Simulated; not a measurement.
**Calculated quadrupolar parameters for Li6VCl8**

The cell is a Materials Project structure (computed, not necessarily an observed phase).

Space group Fm-3m (No. 225); a = 10.2177 Å.

| site | Wyckoff | site symmetry | x | y | z |
| --- | --- | --- | --- | --- | --- |
| Li | 24d | m.mm | 0.2500 | 0.2500 | 0.5000 |
| V | 4a | m-3m | 0.0000 | 0.0000 | 0.0000 |
| Cl8 | 24e | 4m.m | 0.5000 | 0.7573 | 0.5000 |
| Cl9 | 8c | -43m | 0.2500 | 0.2500 | 0.2500 |

One atom of each set is listed; the run and its k-mesh use a cell of 15 atoms with edges of 7.23, 7.23, 7.23 Å.

Computed with an electronic-structure code: DFT, PBE, plane waves and PAW, scalar-relativistic, collinear spin, 420 eV cutoff, Γ-centred 5×5×5 k-points, Fermi–Dirac smearing 0.02 eV. Start moments as typed (μB): 3 on each V, none on the rest.

Conventions: |V_zz| ≥ |V_yy| ≥ |V_xx|, η = (V_xx − V_yy)/V_zz, C_Q = eQV_zz/h.

⁷Li: I = 3/2, Q = -40.10 mb; ⁵¹V: I = 7/2, Q = -52.00 mb; 35Cl: I = 3/2, Q = -81.12 mb. Nuclear quadrupole moments: year-2017 set (Pyykkö).

```tsv
site	atoms	first shell	V_xx, V_yy, V_zz (10²¹ V/m²)	η	C_Q (MHz)
Li	6	6 Cl at 2.55–2.56 Å	0.00, 0.00, 0.00	–	≈0
V	1	6 Cl at 2.48 Å	0.00, 0.00, 0.00	–	0
Cl8	6	1 V at 2.48 Å, 4 Li at 2.56 Å	-1.33, -1.33, 2.66	0.00	-5.22
Cl9	2	6 Li at 2.55 Å	0.00, 0.00, 0.00	–	0
```

An axis of threefold or higher order runs through Cl8, so V_zz lies along it and η is zero. V and Cl9 sit on a cubic site, where every gradient vanishes.

All moments are parallel here, as the start or the cell imposes; many such compounds order antiparallel, where fields and spin densities carried over to other atoms largely cancel. The magnetic order is the one that the run reached from its start moments, not necessarily the measured one.

Hardware: 1 thread of Intel Xeon Platinum 8488C (Sapphire Rapids) (x86_64; 48 cores open to the job, memory cap 2.5 GiB, no GPU), a shared host with a load of 0.8 a core. Wall time 51 s, CPU time 51 s, peak memory 0.76 GiB.
